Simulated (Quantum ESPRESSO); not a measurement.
# SnSb (Stistaite): single point with PBE

SnSb (Stistaite):

```xyz
2
Lattice="2.1534 1.2433 3.5737 -2.1534 1.2433 3.5737 0.0000 -2.4865 3.5737" Properties=species:S:1:pos:R:3 pbc="T T T"
Sb    0.0014   -0.0033    5.4027
Sn    0.0293   -0.0195    0.0237
```

The cell isn't the ideal one: atoms moved at random, drawn with an rms of 0.05 Å.

- Program: Quantum ESPRESSO 7.5
- Task: single point
- Functional: PBE
- Potentials or basis: SSSP 1.3 efficiency PBE
- Cutoff: 816 eV
- Density cutoff: 6531 eV
- k mesh: 8 × 8 × 8
- Occupations: fermi-dirac, width 0.05 eV
- Spin: no spin polarisation
- Mixing beta: 0.5
- Most SCF iterations: 120
- SCF threshold: 4e-10 Ry

The pressure is 1.8 GPa, the largest force is 0.078 eV/Å and the band gap on the k mesh is none (metal or under the smearing width).

Forces in eV/Å, atoms in the order of the input:
```
Sb   0.059 -0.034 -0.038
Sn  -0.059  0.034  0.038
```

Stress tensor (GPa, compression positive):
```
 2.07  0.01 -0.01
 0.01  2.08  0.01
-0.01  0.01  1.28
```

Levels at points of the mesh, in eV from the Fermi level:
| k point | band 13 | band 14 | band 15 | band 16 | band 17 | band 18 |
| --- | --- | --- | --- | --- | --- | --- |
| (0.00, 0.00, 0.00) | -0.85 | -0.66 | -0.65 | 4.64 | 4.65 | 4.71 |
| (0.00, 0.00, -0.50) | -0.19 | -0.11 | 0.93 | 1.01 | 1.32 | 1.66 |
| (0.00, -0.50, -0.50) | -5.06 | -2.90 | -2.76 | 2.62 | 6.91 | 6.96 |
| (-0.50, -0.50, -0.50) | -0.06 | -0.05 | 1.08 | 1.09 | 1.45 | 1.82 |
| (-0.50, 0.00, 0.00) | -0.19 | -0.11 | 0.93 | 1.01 | 1.32 | 1.66 |
| (0.00, -0.50, 0.00) | -0.18 | -0.11 | 0.91 | 1.01 | 1.30 | 1.68 |
| (0.50, 0.00, 0.50) | -5.08 | -2.89 | -2.77 | 2.62 | 6.91 | 6.96 |
| (-0.50, -0.50, 0.00) | -5.06 | -2.90 | -2.76 | 2.62 | 6.91 | 6.96 |

Wall time 5.3 min on 1 thread of Arm Neoverse V2 (shared host), peak memory 0.53 GiB.

The run has no spin-orbit coupling, so splittings on Sb are missing.
